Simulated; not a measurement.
A 2-atom cell of TlF (Fm-3m) from a materials database (r2SCAN+rVV10 geometry), in the program:

```xyz
2
Lattice="0.0000 2.7564 2.7564 2.7564 0.0000 2.7564 2.7564 2.7564 0.0000" Properties=species:S:1:pos:R:3 pbc="T T T"
Tl    0.0000    0.0000    0.0000
F     2.7564    2.7564    2.7564
```

G0W0@r2SCAN with 157 empty bands, a screening cutoff of 140 eV and a 4×4×4 mesh (PAW, contour deformation) gives 3.186 eV over the mesh points, from an r2SCAN gap of 2.270 eV; it sums over 167 bands with 169 plane waves in the screening and a wave cutoff of 500 eV. G0W0 here is at a finite number of bands, screening cutoff and k mesh, not at the basis limit. Calculated for a static, non-magnetic cell.

Q: Estimate the gap with empty bands 289, screening cutoff 210 eV.

A: 3.300 eV (+0.114 eV), from a Kohn-Sham gap of 2.270 eV.

Q: Estimate the gap with starting point LDA.

A: 2.991 eV (-0.195 eV), from a Kohn-Sham gap of 1.784 eV.

Spin-orbit coupling is left out; in compounds of Pb, Bi, Tl or Hg it can lower a gap by up to about 1 eV, split its edges or invert the bands.

With a shallow d shell on the cation, G0W0 converges slowly in bands and cutoff, so these values are in doubt.

Time and hardware: 3 timed runs behind this (inputs of 2 atoms) took 9.4 to 36 s of wall time each, on 2 threads of Arm Neoverse V2. Launch command: `dft run input.yaml --threads 2 --pin off --max-ram 3686MiB --backend cpu --events-out ev --progress --plain --runs-dir out`. The hosts were shared, and the program was a development build.
